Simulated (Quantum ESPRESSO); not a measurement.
# ZrS under changes of volume

One of the cells (18.088 Å³/atom); the others are scaled copies at fixed shape and fractional positions:

```xyz
2
Lattice="0.0000 2.6250 2.6250 2.6250 0.0000 2.6250 2.6250 2.6250 0.0000" Properties=species:S:1:pos:R:3 pbc="T T T"
Zr    0.0000    0.0000    0.0000
S     2.6250    2.6250    2.6250
```

| Quantity | Value |
| --- | --- |
| Program | Quantum ESPRESSO 7.5 |
| Functional | PBE |
| Potentials or basis | SSSP 1.3 efficiency PBE |
| Cutoff | 748 eV |
| Density cutoff | 5987 eV |
| k mesh | 9 × 9 × 9 |
| Occupations | fermi-dirac, width 0.05 eV |
| Spin | no spin polarisation |

| volume (Å³/atom) | energy over the lowest point (meV/atom) | pressure (GPa) |
| --- | --- | --- |
| 17.003 | 17.57 | 7.2 |
| 17.364 | 5.23 | 3.9 |
| 17.726 | 0.00 | 0.9 |
| 18.088 | 1.13 | -1.8 |
| 18.450 | ? | ? |
| 18.811 | 19.85 | -6.3 |
| 19.173 | 36.31 | -8.2 |

Problem. What does the run at 18.450 Å³/atom give?

Solution. Energy over the lowest point 7.95 meV/atom; pressure -4.1 GPa.

Worked out: A Birch-Murnaghan fit of order 3 (a polynomial in V^(-2/3)) to the other rows has its minimum at 17.84 Å³/atom with B0 = V·E''(V) = 134 GPa and B' = 4.6. It gives 7.97 meV/atom at 18.450 Å³/atom, against the run's 7.95, and -dE/dV = -4.2 GPa, against -4.1.

Energies are extrapolated to zero smearing.

Time and hardware: 6 timed runs behind this (PBE single point; inputs of 2 atoms) took 23 to 25 s of wall time each (median 23 s), on one thread of Arm Neoverse V1. Launch command: `OMP_NUM_THREADS=1 pw.x -in pw.in > pw.out`. The hosts were shared, so the times are rough.
